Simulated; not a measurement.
# An input for Cu2O

The cell (6 atoms) is Cu2O as a measured crystal structure (space group Pn-3m). Source: COD entry 9005769; the sample's temperature and pressure aren't taken into account, and it need not be the stable phase.

Computed with DFT, PBE, PAW, plane waves, scalar-relativistic.

```yaml
crystal:
  lattice:
    - [4.2696, 0.0, 0.0]
    - [0.0, 4.2696, 0.0]
    - [0.0, 0.0, 4.2696]
  atoms:
    - { symbol: Cu, position: [0.25, 0.25, 0.25], spin: 1.0 }
    - { symbol: Cu, position: [0.75, 0.75, 0.25], spin: -1.0 }
    - { symbol: Cu, position: [0.25, 0.75, 0.75], spin: -1.0 }
    - { symbol: Cu, position: [0.75, 0.25, 0.75], spin: -1.0 }
    - { symbol: O, position: [0.0, 0.0, 0.0] }
    - { symbol: O, position: [0.5, 0.5, 0.5] }
magnetization:
  spin_polarized: true
hamiltonian:
  xc: pbe
  pseudopotentials: { kind: paw }
basis:
  ecutwfc: 420
kpoints:
  mp_grid: { grid: [6, 6, 6] }
scf:
  occupations: { method: fermi_dirac, width: 0.1 }
  lower_state_search: "off"
  n_extra_bands: 0
  max_iter: 80
output:
  forces: true
  stress: true
```

Gaps of semilocal functionals run low against measured ones. Only one magnetic start was run, with no search, so the state need not be the lowest.

The run was started with:
```sh
dft run input.yaml --threads 2 --pin off --max-ram 5120MiB --backend cpu --events-out ev --progress --plain --runs-dir out
```

Machine: 2 threads of Arm Neoverse V2 (shared host).

Question: Does the program run this input?

Answer: No, it refuses it: inconsistent input (scf.n_extra_bands): n_bands = 44 cannot host the net starting moment |Σ_I m_I| = 2.0000 μB: with N_el = 88 the majority spin channel must hold (N_el + |M|)/2 = 45.0000 electrons at no more than one per band — at least 45 bands (44 bands cap the reachable moment at 2·n_bands − N_el = 0.0000 μB) [...]

Question: What has to change?

Answer: The setting at fault is “0 bands beyond the filled ones”: with Fermi–Dirac smearing of 0.1 eV and the automatic number of bands the same cell converges in 18 iterations, non-magnetic, a gap of 0.52 eV on the k-mesh. Changes that cure it: 12 bands beyond the filled ones (18 iterations).
